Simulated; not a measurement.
BiO: the effect of functional

BiO:

```
CELL_PARAMETERS angstrom
1.99990 1.15464 3.12233
-1.99990 1.15464 3.12233
0.00000 -2.30928 3.12233
ATOMIC_POSITIONS crystal
Bi 0.00727 0.00727 0.00727
O 0.26773 0.26773 0.26773
```

The cell comes from a database or a generator and needn't be the stable form of this composition.

Alike in all runs:

| Item | Value |
| --- | --- |
| Program | unnamed code |
| Task | band structure |
| Potentials or basis | all-electron LAPW, scalar-relativistic |
| Cutoff | 295 eV (chosen from the basis error) |
| Basis error allowed | 0.001 eV/atom |
| k mesh | 8 × 8 × 8 |
| Occupations | fermi-dirac, width 0.05 eV |
| Spin | no spin polarisation |

**Question.** One run gave: pressure -5.0 GPa; largest force 0.04 eV/Å. Which functional did it use?
A. PBE
B. r2SCAN
C. PBEsol
D. LDA

**Answer.** D.

```tsv
functional	pressure (GPa)	largest force (eV/Å)
PBEsol	-2.9	0.03
LDA	-5.0	0.04
r2SCAN	-2.0	0.02
PBE	0.4	0.01
```

Caveats: an odd number of electrons without spin polarisation forces a metal; a magnetic or distorted state may lie lower.

Wall times with 2 atoms in the input: LDA band structure, 41 s; PBEsol band structure, 45 s; PBE band structure, 46 s; r2SCAN band structure, 52 s. They ran on one thread of Arm Neoverse V2. Each time covers all that its run computed. The hosts were shared, and the program was a development build.
